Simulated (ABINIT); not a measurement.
Runs of ABINIT 10.8.3 (patched build) on AlAs. It takes space group F-43m (No. 216, cubic). The conventional cell has a = 5.661 Å, b = 5.661 Å, c = 5.661 Å, α = 90.00°, β = 90.00°, γ = 90.00°. As (site symmetry -43m) has 4 Al at 2.45 Å as nearest neighbours. Al (site symmetry -43m) has 4 As at 2.45 Å as nearest neighbours. 

| task | level | potentials or basis | k mesh | gap on the mesh (eV) | pressure (GPa) | V0 of scaled cells (Å³/atom) | B0 (GPa) |
| --- | --- | --- | --- | --- | --- | --- | --- |
| equation of state | PW91 | JTH PAW PBE v2.0 sp | 8 × 8 × 8 | - | - | 23.47 | 68 |
| band structure | LDA-VWN | JTH PAW LDA v2.0 sp | 8 × 8 × 8 | 1.34 | -1.2 | - | - |
| band structure | RPBE | JTH PAW PBE v2.0 sp | 8 × 8 × 8 | (b) | 4.2 | - | - |
| single point | PBEsol | JTH PAW PBE v2.0 | 10 × 10 × 10 | 1.32 | 0.7 | - | - |
| equation of state | WC | JTH PAW PBE v2.0 | 8 × 8 × 8 | - | - | (a) | 72 |

Alike in all rows: no spin polarisation; cell as given; cutoff (eV) 544; smearing fermi-dirac 0.05 eV.

Problem. Estimate the missing entries.

Solution. (a) 22.86; (b) 1.51.

Caveats: the PAW data sets were made with another functional, which shifts forces and pressure a little (some runs); this set keeps more shells in the core, which shifts pressures and gaps (some runs); pressures at fixed basis lie under the slope of the energies (some runs).

A k mesh can miss the band edges, and the runs leave out spin-orbit coupling on As.

The runs don't all hold the same shells in valence.

Wall-clock times with 2 atoms in the input: RPBE band structure, 25 s; LDA-VWN band structure, 27 s; PBEsol single point, 31 s; PW91 equation of state, 71 s; WC equation of state, 86 s. They ran on one thread of Arm Neoverse V1. Launch command: `abinit run.abi > log 2>&1`. The times give a sense of scale, and aren't a controlled comparison. The hosts were shared, so the times are rough.
